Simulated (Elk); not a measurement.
**Density of states of PrFe2**

Space group Fd-3m:1 (No. 227). a = 7.483 Å, b = 7.483 Å, c = 7.483 Å, α = 90.00°, β = 90.00°, γ = 90.00°
| atom | site | symmetry | x | y | z |
| --- | --- | --- | --- | --- | --- |
| Pr | 8a | -43m | 0.5000 | 0.0000 | 0.5000 |
| Fe | 16d | .-3m | 0.1250 | 0.6250 | 0.1250 |

The runs use the primitive cell with vectors (0.000, 3.741, 3.741), (3.741, 0.000, 3.741), (3.741, 3.741, 0.000) Å, to which the k mesh refers.

Symmetry: Fd-3m, No. 227, cubic system. Conventional cell: a = 7.483 Å, b = 7.483 Å, c = 7.483 Å, α = 90.00°, β = 90.00°, γ = 90.00°. Pr (site symmetry -43m) has 12 Fe at 3.10 Å and 4 Pr at 3.24 Å as nearest neighbours. Fe (site symmetry -3m) is surrounded by 6 Fe at 2.65 Å.

Structure from Materials Project entry mp-2373 (possibly hypothetical), not relaxed further.

Where the f shell is localised, expect the real compound to differ from this run without U.

Runs of this kind can end on a higher state of the open shell or of the magnetic order, so this needn't be the ground state of the method.

Spin–orbit coupling is left out, though it moves levels of the heavy atoms by tenths of an eV or more.

Computed with Elk 11.2.3 with local patches, DFT, PBE, all-electron APW+lo, Dirac cores, scalar-relativistic bands.

Settings: a Γ-centred 6×6×6 k mesh, Fermi–Dirac smearing of 0.0544 eV, R·Kmax = 7.5 on the mean sphere radius, lmax = 10, spin-polarised from start moments Pr1 down, Pr2 down, Fe3 up, Fe4 up, Fe5 up, Fe6 up, ending with a cell moment of 3.59 μB; no run of a second program bears this one out, and levels, gaps and moments can depend on Elk's basis and start.

Problem. Which of the resolved shells contributes most within 0.3 eV of the Fermi level?

Solution. Pr f, with 61 % of all states there; Fe d follows with 24 %.

Problem. Where is the centre of the filled Fe d states between -15 eV and the top of the filled states?

Solution. -1.79 eV from the Fermi level.

Problem. Tabulate the density of states.

Solution. States per eV and cell, averaged over 0.4 eV, from -6.3 to 5.9 eV, with energies (bin centres) from the Fermi level; empty bins are left out. The partial columns, the largest 5 alone, are parts inside the muffin-tin spheres by angular momentum, or the part between the spheres (interstitial), summed over atoms of an element and both spins.
```json
{"E (eV)": "-6.2", "spin-up": "0.02", "spin-down": "0.01", "Fe d": "0.00", "Pr f": "0.00", "interstitial": "0.02", "Pr d": "0.00", "Fe p": "0.00"}
{"E (eV)": "-5.8", "spin-up": "0.14", "spin-down": "0.08", "Fe d": "0.01", "Pr f": "0.00", "interstitial": "0.11", "Pr d": "0.00", "Fe p": "0.00"}
{"E (eV)": "-5.4", "spin-up": "0.29", "spin-down": "0.20", "Fe d": "0.04", "Pr f": "0.00", "interstitial": "0.24", "Pr d": "0.00", "Fe p": "0.01"}
{"E (eV)": "-5.0", "spin-up": "0.59", "spin-down": "0.32", "Fe d": "0.10", "Pr f": "0.00", "interstitial": "0.42", "Pr d": "0.01", "Fe p": "0.03"}
{"E (eV)": "-4.7", "spin-up": "1.00", "spin-down": "0.61", "Fe d": "0.22", "Pr f": "0.00", "interstitial": "0.71", "Pr d": "0.04", "Fe p": "0.07"}
{"E (eV)": "-4.3", "spin-up": "0.71", "spin-down": "1.00", "Fe d": "0.20", "Pr f": "0.00", "interstitial": "0.76", "Pr d": "0.08", "Fe p": "0.08"}
{"E (eV)": "-3.9", "spin-up": "1.53", "spin-down": "0.83", "Fe d": "0.60", "Pr f": "0.01", "interstitial": "0.94", "Pr d": "0.18", "Fe p": "0.10"}
{"E (eV)": "-3.5", "spin-up": "3.24", "spin-down": "1.25", "Fe d": "1.98", "Pr f": "0.03", "interstitial": "1.45", "Pr d": "0.28", "Fe p": "0.14"}
{"E (eV)": "-3.1", "spin-up": "5.29", "spin-down": "0.78", "Fe d": "3.82", "Pr f": "0.04", "interstitial": "1.44", "Pr d": "0.24", "Fe p": "0.13"}
{"E (eV)": "-2.7", "spin-up": "8.79", "spin-down": "1.72", "Fe d": "7.29", "Pr f": "0.09", "interstitial": "2.08", "Pr d": "0.40", "Fe p": "0.20"}
{"E (eV)": "-2.3", "spin-up": "8.94", "spin-down": "2.79", "Fe d": "7.81", "Pr f": "0.12", "interstitial": "2.42", "Pr d": "0.52", "Fe p": "0.31"}
{"E (eV)": "-2.0", "spin-up": "8.00", "spin-down": "2.60", "Fe d": "7.46", "Pr f": "0.14", "interstitial": "1.94", "Pr d": "0.39", "Fe p": "0.27"}
{"E (eV)": "-1.6", "spin-up": "9.54", "spin-down": "3.27", "Fe d": "9.81", "Pr f": "0.28", "interstitial": "1.79", "Pr d": "0.36", "Fe p": "0.24"}
{"E (eV)": "-1.2", "spin-up": "5.85", "spin-down": "9.22", "Fe d": "10.33", "Pr f": "0.85", "interstitial": "2.51", "Pr d": "0.78", "Fe p": "0.40"}
{"E (eV)": "-0.8", "spin-up": "2.28", "spin-down": "9.42", "Fe d": "6.88", "Pr f": "1.28", "interstitial": "2.23", "Pr d": "0.69", "Fe p": "0.44"}
{"E (eV)": "-0.4", "spin-up": "1.62", "spin-down": "8.36", "Fe d": "3.87", "Pr f": "3.63", "interstitial": "1.56", "Pr d": "0.34", "Fe p": "0.36"}
{"E (eV)": "0.0", "spin-up": "1.67", "spin-down": "14.31", "Fe d": "4.03", "Pr f": "9.15", "interstitial": "1.76", "Pr d": "0.35", "Fe p": "0.39"}
{"E (eV)": "0.4", "spin-up": "1.35", "spin-down": "16.75", "Fe d": "3.81", "Pr f": "12.09", "interstitial": "1.35", "Pr d": "0.34", "Fe p": "0.29"}
{"E (eV)": "0.7", "spin-up": "3.90", "spin-down": "11.03", "Fe d": "5.30", "Pr f": "6.76", "interstitial": "1.56", "Pr d": "0.74", "Fe p": "0.35"}
{"E (eV)": "1.1", "spin-up": "7.78", "spin-down": "7.65", "Fe d": "6.26", "Pr f": "6.42", "interstitial": "1.52", "Pr d": "0.79", "Fe p": "0.29"}
{"E (eV)": "1.5", "spin-up": "16.07", "spin-down": "4.34", "Fe d": "3.59", "Pr f": "14.53", "interstitial": "1.32", "Pr d": "0.57", "Fe p": "0.23"}
{"E (eV)": "1.9", "spin-up": "12.34", "spin-down": "4.05", "Fe d": "2.75", "Pr f": "10.71", "interstitial": "1.40", "Pr d": "1.06", "Fe p": "0.26"}
{"E (eV)": "2.3", "spin-up": "4.59", "spin-down": "4.54", "Fe d": "2.84", "Pr f": "2.53", "interstitial": "1.56", "Pr d": "1.69", "Fe p": "0.26"}
{"E (eV)": "2.7", "spin-up": "3.47", "spin-down": "3.83", "Fe d": "2.25", "Pr f": "0.79", "interstitial": "1.74", "Pr d": "1.85", "Fe p": "0.28"}
{"E (eV)": "3.1", "spin-up": "1.94", "spin-down": "1.96", "Fe d": "1.07", "Pr f": "0.35", "interstitial": "1.05", "Pr d": "0.97", "Fe p": "0.21"}
{"E (eV)": "3.4", "spin-up": "0.95", "spin-down": "0.90", "Fe d": "0.45", "Pr f": "0.18", "interstitial": "0.51", "Pr d": "0.48", "Fe p": "0.14"}
{"E (eV)": "3.8", "spin-up": "1.42", "spin-down": "1.33", "Fe d": "0.61", "Pr f": "0.22", "interstitial": "0.80", "Pr d": "0.74", "Fe p": "0.27"}
{"E (eV)": "4.2", "spin-up": "0.89", "spin-down": "1.09", "Fe d": "0.44", "Pr f": "0.13", "interstitial": "0.57", "Pr d": "0.58", "Fe p": "0.19"}
{"E (eV)": "4.6", "spin-up": "0.85", "spin-down": "1.10", "Fe d": "0.41", "Pr f": "0.10", "interstitial": "0.53", "Pr d": "0.74", "Fe p": "0.13"}
{"E (eV)": "5.0", "spin-up": "0.88", "spin-down": "1.25", "Fe d": "0.39", "Pr f": "0.10", "interstitial": "0.56", "Pr d": "0.93", "Fe p": "0.11"}
{"E (eV)": "5.4", "spin-up": "1.15", "spin-down": "1.72", "Fe d": "0.46", "Pr f": "0.10", "interstitial": "0.75", "Pr d": "1.39", "Fe p": "0.12"}
{"E (eV)": "5.8", "spin-up": "1.59", "spin-down": "2.00", "Fe d": "0.49", "Pr f": "0.10", "interstitial": "0.93", "Pr d": "1.85", "Fe p": "0.14"}
```

Time and hardware: the Elk run behind this (6 atoms in its input) needed 13 min of wall time on 2 threads (processor not recorded).
